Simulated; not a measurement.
Runs of the program on AgAu3. The structure is tetragonal, space group I4/mmm (No. 139). Conventional cell: a = 4.105 Å, b = 4.105 Å, c = 8.309 Å, α = 90.00°, β = 90.00°, γ = 90.00°. Around Au (site symmetry 4/mmm) lie 4 Ag at 2.90 Å and 8 Au at 2.92 Å. Around Au (site symmetry -4m2) lie 8 Au at 2.90 to 2.92 Å and 4 Ag at 2.92 Å. Ag (site symmetry 4/mmm) is surrounded by 12 Au at 2.90 to 2.92 Å. The cell comes from a database or a generator and needn't be the stable form of this composition.

```tsv
task	level	cutoff (eV)	basis error allowed	pressure (GPa)
band structure	LDA	227	0.002 eV/atom	(a)
band structure	PBEsol	227	0.002 eV/atom	-5.2
single point	PBEsol	244	0.001 eV/atom	-5.2
band structure	r2SCAN	227	0.002 eV/atom	-0.5
```

Alike in all rows: potentials or basis all-electron LAPW, scalar-relativistic; no spin polarisation; cell as given; k mesh 9 × 9 × 9; smearing fermi-dirac 0.05 eV.

Fill in the values left out.

(a) -9.7.

Not every run made on this cell is shown here.

Time and hardware: 4 timed runs behind this (inputs of 4 atoms) needed 82 to 99 s of wall time each, on 2 threads of Arm Neoverse V2 or Intel Xeon Platinum 8259CL (Skylake/Cascade Lake). The hosts were shared, and the program was a development build.
